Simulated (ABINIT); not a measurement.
# ZrS2 (P-3m1) in ABINIT: notebook

Runs on ZrS2. Level: PBE. Tasks: band structure.

All numbers are computed with ABINIT 10.8.3 (patched build); they aren't measurements. Logs are shortened: lines on timing, memory, paths and dates and some standing lists are left out, and cuts for length are marked. The log counts tension as positive stress, the text compression.

**What was measured.**

From “Stress-Tuned Optical Transitions in Layered 1T-MX2 (M= Hf, Zr, Sn; X= S, Se) Crystals”, 2022, arxiv:2210.12074, for a bulk crystal of ZrS2: band gap 1.68 eV (indirect).

The runs below are set against these values where they give the same quantity.

**1. The structure**

Symmetry: P-3m1, No. 164, trigonal system. The conventional cell has a = 3.691 Å, b = 3.691 Å, c = 6.041 Å, α = 90.00°, β = 90.00°, γ = 120.00°. Zr (site symmetry -3m) has 6 S at 2.57 Å as nearest neighbours. Around S (site symmetry 3m) lie 3 Zr at 2.57 Å.

The cell is a database's computed one.

**2. Band structure, PBE**

File run.abi:

```
ndtset 2

pp_dirpath "./"
pseudos "Zr.upf, S.upf"

acell 3*1.0
rprim
     6.9757020403     0.0000000000     0.0000000000
    -3.4878510202     6.0411351761     0.0000000000
     0.0000000000     0.0000000000    11.4159810467
ntypat 2
znucl 40 16
natom 3
typat 1 2 2
xred
     0.0000000000     0.0000000000     0.0000000000
     0.3333333333     0.6666666667     0.2379099700
     0.6666666667     0.3333333333     0.7620900300

ecut 33.0

ixc 11

occopt 3
tsmear 0.05 eV

nstep 100

iomode 3
prtwf 0
prteig 0
prtebands 0
prtden1 1

kptopt1 1
ngkpt1 8 8 5
nshiftk1 1
shiftk1 0.0 0.0 0.0
nband1 16
tolvrs1 1.0e-10

iscf2 -2
getden2 1
nband2 22
nbdbuf2 4
tolwfr2 1.0e-11
kptopt2 -7
ndivsm2 8
prteig2 1
kptbounds2
     0.0000000000     0.0000000000     0.0000000000
     0.5000000000     0.0000000000     0.0000000000
     0.3333333333     0.3333333333     0.0000000000
     0.0000000000     0.0000000000     0.0000000000
     0.0000000000     0.0000000000     0.5000000000
     0.5000000000     0.0000000000     0.5000000000
     0.3333333333     0.3333333333     0.5000000000
     0.0000000000     0.0000000000     0.5000000000
```

Potentials or basis: PseudoDojo NC SR PBE v0.4.1 standard.

Run with:

```sh
abinit run.abi > log 2>&1
```

run.abo:

```text
.Version 10.8.3 of ABINIT
 DATASET    1 : space group P-3 m 1 (#164); Bravais hP (primitive hexag.)
================================================================================
 Values of the parameters that define the memory need for DATASET  1.
     intxc =       0    ionmov =       0      iscf =       7    lmnmax =       6
     lnmax =       6     mgfft =      60  mpssoang =       3    mqgrid =    3001
     natom =       3  nloc_mem =       1    nspden =       1   nspinor =       1
    nsppol =       1      nsym =      12    n1xccc =    2501    ntypat =       2
    occopt =       3   xclevel =       2
       mpw =        4383          nfft =       96000          nkpt =          40
================================================================================
================================================================================

 DATASET    2 : space group P-3 m 1 (#164); Bravais hP (primitive hexag.)
================================================================================
 Values of the parameters that define the memory need for DATASET  2.
     intxc =       0    ionmov =       0      iscf =      -2    lmnmax =       6
     lnmax =       6     mgfft =      60  mpssoang =       3    mqgrid =    3001
     natom =       3  nloc_mem =       1    nspden =       1   nspinor =       1
    nsppol =       1      nsym =      12    n1xccc =    2501    ntypat =       2
    occopt =       3   xclevel =       2
       mpw =        4395          nfft =       96000          nkpt =          91
================================================================================
================================================================================

--------------------------------------------------------------------------------
------------- Echo of variables that govern the present computation ------------
--------------------------------------------------------------------------------
 -outvars: echo values of preprocessed input variables --------
            acell      1.0000000000E+00  1.0000000000E+00  1.0000000000E+00 Bohr
              amu      9.12240000E+01  3.20660000E+01
             ecut      3.30000000E+01 Hartree
           getden1          0
           getden2          1
             iscf1          7
             iscf2         -2
                       outvar_i_n : Printing only first  50 k-points.
              ixc          11
           jdtset        1    2
                       outvar_i_n : Printing only first  50 k-points.
           kptopt1          1
           kptopt2         -7
         kptrlatt        8    0    0      0    8    0      0    0    5
          kptrlen1     5.58056163E+01
          kptrlen2     3.00000000E+01
            natom           3
            nband1         16
            nband2         22
           nbdbuf1          0
           nbdbuf2          4
           ndtset           2
           ndivsm1          0
           ndivsm2          8
            ngfft          40      40      60
             nkpt1         40
             nkpt2         91
            nstep         100
             nsym          12
           ntypat           2
           occopt           3
        prtebands           0
           prteig1          0
           prteig2          1
            prtwf           0
            rprim      6.9757020403E+00  0.0000000000E+00  0.0000000000E+00
                      -3.4878510202E+00  6.0411351761E+00  0.0000000000E+00
                       0.0000000000E+00  0.0000000000E+00  1.1415981047E+01
           shiftk1     0.00000000E+00  0.00000000E+00  0.00000000E+00
           shiftk2     5.00000000E-01  5.00000000E-01  5.00000000E-01
          spgroup         164
           tolvrs1     1.00000000E-10
           tolvrs2     0.00000000E+00
           tolwfr1     0.00000000E+00
           tolwfr2     1.00000000E-11
           tsmear      1.83746611E-03 Hartree
            typat      1  2  2
                       outvars : Printing only first  50 k-points.
           xangst      0.0000000000E+00  0.0000000000E+00  0.0000000000E+00
                      -1.7639701785E-11  2.1312207073E+00  1.4372324492E+00
                       1.8456912736E+00  1.0656103537E+00  4.6038445567E+00
[... 222 lines left out ...]
  2.73E-12  4.09E-12  7.58E-12  5.59E-12  7.04E-12  3.16E-12  2.90E-12  4.40E-12
  5.26E-12  4.64E-12  5.05E-12  3.36E-12  5.01E-12  8.78E-12  9.72E-12  6.67E-12
  3.29E-12  6.54E-12  8.31E-12  7.37E-10  9.82E-10  7.84E-06
 -1.6389E+00 -8.3248E-01 -8.2723E-01 -8.2715E-01 -2.9990E-01 -2.4918E-01
  7.8900E-03  5.9407E-02  6.0159E-02  1.5534E-01  1.5711E-01  1.6034E-01
[... 700 lines left out ...]
  3.60E-12  3.45E-12  7.98E-12  5.32E-12  1.00E-11  3.71E-12  8.87E-12  6.53E-12
  7.29E-12  5.29E-12  5.02E-11  1.01E-09  1.15E-07  1.37E-07
 -1.6388E+00 -8.3250E-01 -8.2723E-01 -8.2715E-01 -2.9306E-01 -2.5956E-01
  4.0371E-02  5.9129E-02  6.1159E-02  1.0626E-01  1.5189E-01  1.5356E-01
  2.1994E-01  2.2071E-01  2.6345E-01  3.5271E-01  3.5544E-01  3.9559E-01
  4.3842E-01  4.9426E-01  5.1790E-01  5.2071E-01
 Non-SCF case, kpt   91 (  0.00000  0.00000  0.50000), residuals and eigenvalues=
  2.24E-12  9.25E-12  6.21E-12  9.92E-12  9.84E-12  7.26E-12  4.90E-12  6.50E-12
  3.10E-12  3.87E-12  3.56E-12  6.11E-12  3.02E-12  3.60E-12  7.00E-12  6.23E-12
  5.51E-12  8.99E-12  2.42E-11  1.08E-10  3.01E-09  1.14E-08
 -1.6389E+00 -8.3252E-01 -8.2713E-01 -8.2713E-01 -2.9348E-01 -2.5953E-01
  3.9920E-02  6.0895E-02  6.0895E-02  1.0416E-01  1.5492E-01  1.5492E-01
  2.1912E-01  2.1912E-01  2.6256E-01  3.5594E-01  3.5594E-01  3.9194E-01
  4.3734E-01  4.9322E-01  5.1903E-01  5.1903E-01

--- !ResultsGS
iteration_state: {dtset: 2, }
comment   : Summary of ground state results
lattice_vectors:
- [  6.9757020,   0.0000000,   0.0000000, ]
- [ -3.4878510,   6.0411352,   0.0000000, ]
- [  0.0000000,   0.0000000,  11.4159810, ]
lattice_lengths: [   6.97570,    6.97570,   11.41598, ]
lattice_angles: [ 90.000,  90.000, 120.000, ] # degrees, (23, 13, 12)
lattice_volume:   4.8108267E+02
convergence: {deltae:  0.000E+00, res2:  0.000E+00, residm:  9.998E-12, diffor:  0.000E+00, }
etotal    :  -7.28658411E+01
entropy   :   0.00000000E+00
fermie    :   1.80897299E-01
cartesian_stress_tensor: null
pressure_GPa: null
xred      :
- [  0.0000E+00,   0.0000E+00,   0.0000E+00, Zr]
- [  3.3333E-01,   6.6667E-01,   2.3791E-01,  S]
- [  6.6667E-01,   3.3333E-01,   7.6209E-01,  S]
cartesian_forces: null
force_length_stats: {min: null, max: null, mean: null, }
...

 Integrated electronic density in atomic spheres:
 ------------------------------------------------
 Atom  Sphere_radius  Integrated_density
    1        2.00000          8.27860575
    2        2.00000          3.93597608
    3        2.00000          3.93597608
================================================================================

 ----iterations are completed or convergence reached----

 Mean square residual over all n,k,spin=   54.701E-13; max=  99.982E-13
 reduced coordinates (array xred) for    3 atoms
       0.000000000000      0.000000000000      0.000000000000
       0.333333333333      0.666666666667      0.237909970000
       0.666666666667      0.333333333333      0.762090030000

 cartesian coordinates (angstrom) at end:
    1      0.00000000000000     0.00000000000000     0.00000000000000
    2     -0.00000000001764     2.13122070733856     1.43723244924514
    3      1.84569127362720     1.06561035366928     4.60384455667074
 length scales=  1.000000000000  1.000000000000  1.000000000000 bohr
              =  0.529177210544  0.529177210544  0.529177210544 angstroms
 Eigenvalues (hartree) for nkpt=  91  k points:
 kpt#   1, nband= 22, wtk=  1.00000, kpt=  0.0000  0.0000  0.0000 (reduced coord)
  -1.63886   -0.83251   -0.82713   -0.82713   -0.30031   -0.24907    0.00733    0.05989
   0.05989    0.15849    0.15849    0.16003    0.22006    0.22006    0.25101    0.34544
   0.34544    0.37369    0.37860    0.51358    0.51358    0.59213
 kpt#   2, nband= 22, wtk=  1.00000, kpt=  0.0333  0.0000  0.0000 (reduced coord)
  -1.63885   -0.83248   -0.82723   -0.82715   -0.29990   -0.24918    0.00789    0.05941
   0.06016    0.15534    0.15711    0.16034    0.22087    0.22166    0.25140    0.34297
   0.34522    0.37562    0.38278    0.51283    0.51516    0.59085
 kpt#   3, nband= 22, wtk=  1.00000, kpt=  0.0667  0.0000  0.0000 (reduced coord)
  -1.63883   -0.83242   -0.82753   -0.82721   -0.29866   -0.24950    0.00955    0.05806
   0.06095    0.14688    0.15342    0.16108    0.22248    0.22598    0.25267    0.33799
   0.34464    0.38121    0.39284    0.51083    0.51983    0.58635
 kpt#   4, nband= 22, wtk=  1.00000, kpt=  0.1000  0.0000  0.0000 (reduced coord)
  -1.63880   -0.83232   -0.82801   -0.82732   -0.29663   -0.25001    0.01227    0.05613
   0.06219    0.13503    0.14835    0.16173    0.22350    0.23204    0.25490    0.33344
   0.34396    0.38985    0.40591    0.50819    0.52733    0.57747
 kpt#   5, nband= 22, wtk=  1.00000, kpt=  0.1333  0.0000  0.0000 (reduced coord)
[... 333 lines left out ...]
   0.06304    0.11816    0.13351    0.14403    0.22556    0.22830    0.27005    0.33729
   0.35135    0.41602    0.44694    0.49831    0.51053    0.53617
 kpt#  89, nband= 22, wtk=  1.00000, kpt=  0.0392  0.0392  0.5000 (reduced coord)
  -1.63883   -0.83243   -0.82754   -0.82722   -0.29180   -0.25967    0.04169    0.05479
   0.06192    0.11152    0.14400    0.14974    0.22223    0.22437    0.26604    0.34544
   0.35392    0.40442    0.44166    0.49648    0.51483    0.52625
 kpt#  90, nband= 22, wtk=  1.00000, kpt=  0.0196  0.0196  0.5000 (reduced coord)
  -1.63885   -0.83250   -0.82723   -0.82715   -0.29306   -0.25956    0.04037    0.05913
   0.06116    0.10626    0.15189    0.15356    0.21994    0.22071    0.26345    0.35271
   0.35544    0.39559    0.43842    0.49426    0.51790    0.52071
 kpt#  91, nband= 22, wtk=  1.00000, kpt=  0.0000  0.0000  0.5000 (reduced coord)
  -1.63886   -0.83252   -0.82713   -0.82713   -0.29348   -0.25953    0.03992    0.06089
   0.06089    0.10416    0.15492    0.15492    0.21912    0.21912    0.26256    0.35594
   0.35594    0.39194    0.43734    0.49322    0.51903    0.51903

== END DATASET(S) ==============================================================
================================================================================

 -outvars: echo values of variables after computation  --------
            acell      1.0000000000E+00  1.0000000000E+00  1.0000000000E+00 Bohr
           etotal1    -7.2865841073E+01
            fcart1    -0.0000000000E+00 -0.0000000000E+00 -7.2280144832E-20
                      -0.0000000000E+00  1.7828736783E-28  1.0187304452E-03
                      -0.0000000000E+00 -1.7828736783E-28 -1.0187304452E-03
            rprim      6.9757020403E+00  0.0000000000E+00  0.0000000000E+00
                      -3.4878510202E+00  6.0411351761E+00  0.0000000000E+00
                       0.0000000000E+00  0.0000000000E+00  1.1415981047E+01
           strten1    -5.4046257605E-06 -5.4046257216E-06 -4.1813710591E-05
                       0.0000000000E+00  0.0000000000E+00  3.1569610174E-14
           xangst      0.0000000000E+00  0.0000000000E+00  0.0000000000E+00
                      -1.7639701785E-11  2.1312207073E+00  1.4372324492E+00
                       1.8456912736E+00  1.0656103537E+00  4.6038445567E+00
             xred      0.0000000000E+00  0.0000000000E+00  0.0000000000E+00
                       3.3333333333E-01  6.6666666667E-01  2.3790997000E-01
                       6.6666666667E-01  3.3333333333E-01  7.6209003000E-01
 Calculation completed.
```

It took 5 min on 1 thread of Intel Xeon Platinum 8375C at 2.90GHz (Ice Lake), shared host; peak memory 0.2 GiB.

What came out:

* Free energy: -1982.7805 eV
* Pressure: 0.5 GPa
* Largest force: 0.052 eV/Å
* Band gap on the k mesh: 1.05 eV, indirect (least direct gap 1.63 eV)
* Band gap along the path: 1.03 eV, indirect (least direct gap 1.63 eV)
* Valence electrons inside the program's atomic spheres: Zr 8.28; S 3.94

Forces on the atoms (eV/Å):
```
Zr   0.000  0.000  0.000
S    0.000  0.000  0.052
S    0.000  0.000 -0.052
```

Levels at the corners of the path, in eV from the valence-band top:
```
point  band 10  band 11  band 12  band 13  band 14  band 15
    Γ    -0.09    -0.09    -0.05     1.59     1.59     2.43
    M    -2.35    -1.65    -1.17     1.19     3.24     3.50
    K    -1.98    -1.98    -1.42     2.20     3.18     3.18
    Γ    -0.09    -0.09    -0.05     1.59     1.59     2.43
    A    -1.57    -0.19    -0.19     1.56     1.56     2.74
    L    -2.20    -0.98    -0.80     1.03     3.23     3.50
    H    -1.85    -1.75    -1.75     2.29     2.93     2.93
    A    -1.57    -0.19    -0.19     1.56     1.56     2.74
```

Caveat: this functional lacks dispersion, which binds the layers, so the pressure and a relaxed spacing across them are unreliable.

**3. Band structure, PBE**

run.abi is that of step 2.

Potentials or basis: PseudoDojo NC SR PBE v0.4 stringent.

Run with:

```sh
abinit run.abi > log 2>&1
```

Wall time 5.8 min (1 thread of Intel Xeon Platinum 8375C at 2.90GHz (Ice Lake), shared host); peak memory 0.21 GiB.

Results (log left out):

```yaml
Free_energy: -1980.9774 eV
Pressure: 0.5 GPa
Largest_force: 0.053 eV/Å
Band_gap_on_the_k_mesh: 1.05 eV, indirect (least direct gap 1.63 eV)
Band_gap_along_the_path: 1.03 eV, indirect (least direct gap 1.63 eV)
Valence_electrons_inside_the_program's_atomic_spheres: Zr 8.28; S 3.94
```

Forces on the atoms (eV/Å):
```
Zr   0.000  0.000  0.000
S    0.000  0.000  0.053
S    0.000  0.000 -0.053
```

Stress tensor (GPa, compression positive):
```
0.16 0.00 0.00
0.00 0.16 0.00
0.00 0.00 1.23
```

Levels at the corners of the path, in eV from the valence-band top:
```tsv
point	band 10	band 11	band 12	band 13	band 14	band 15
Γ	-0.09	-0.09	-0.05	1.59	1.59	2.43
M	-2.35	-1.65	-1.17	1.19	3.24	3.50
K	-1.98	-1.98	-1.42	2.20	3.18	3.18
Γ	-0.09	-0.09	-0.05	1.59	1.59	2.43
A	-1.57	-0.19	-0.19	1.56	1.56	2.74
L	-2.20	-0.98	-0.80	1.03	3.23	3.50
H	-1.85	-1.75	-1.75	2.29	2.93	2.93
A	-1.57	-0.19	-0.19	1.56	1.56	2.74
```

Caveat: this functional lacks dispersion, which binds the layers, so the pressure and a relaxed spacing across them are unreliable.

[end of part 1 of 2]
